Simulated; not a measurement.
## YB₂: pressure against volume, fitted

```yaml
crystal:
  lattice:
    - [3.30420, 0.00000, 0.00000]
    - [-1.65210, 2.86152, 0.00000]
    - [0.00000, 0.00000, 3.84650]
  atoms:
    - { symbol: Y, position: [0.00000, 0.00000, 0.00000] }
    - { symbol: B, position: [0.33333, 0.66667, 0.50000] }
    - { symbol: B, position: [0.66667, 0.33333, 0.50000] }
```

Atom numbers follow the list: Y1, B2, B3.

The cell comes from COD entry 1510853, which wasn't checked; take it as a given geometry.

Spin polarisation is left out, and whether a magnetic state lies lower isn't shown here.

Level of theory: DFT, PBEsol, all-electron LAPW, scalar-relativistic.

The runs use a Γ-centred 11×11×9 k mesh, Fermi–Dirac smearing of 0.03 eV, basis error target 1 meV/atom, no spin polarisation.

The cell is scaled evenly. Fractional coordinates are held (clamped ions).

| V (Å³/atom) | P (GPa) |
| --- | --- |
| 11.396 | 6.96 |
| 11.880 | -0.74 |
| 12.002 | -2.43 |
| 12.123 | -4.05 |
| 12.244 | -5.58 |
| 12.365 | -7.04 |
| 12.608 | -9.76 |
| 12.850 | -12.22 |

Problem. Fit a third-order Birch–Murnaghan curve to the pressures.

Solution. P = (3B0/2)(y^(7/2) − y^(5/2))[1 + (3/4)(B0′ − 4)(y − 1)] with y = (V0/V)^(2/3) fits within 0.01 GPa for V0 = 11.830 Å³/atom, B0 = 173.2 GPa and B0′ = 3.86.

Problem. Predict the pressure at the withheld volume, 11.638 Å³/atom.

Solution. There y = 1.0109, so the fit gives 2.92 GPa; the run gave 2.92 GPa.

Timing: 9 timed runs behind this (inputs of 3 atoms) took 15 to 26 s of wall time each (median 19 s), on one thread of Arm Neoverse V1 or Arm Neoverse V2. Launch command: `dft run input.yaml --threads 1 --pin off --max-ram 4096MiB --backend cpu --events-out ev --progress --plain --runs-dir out`. The hosts were shared, and the program was a development build.
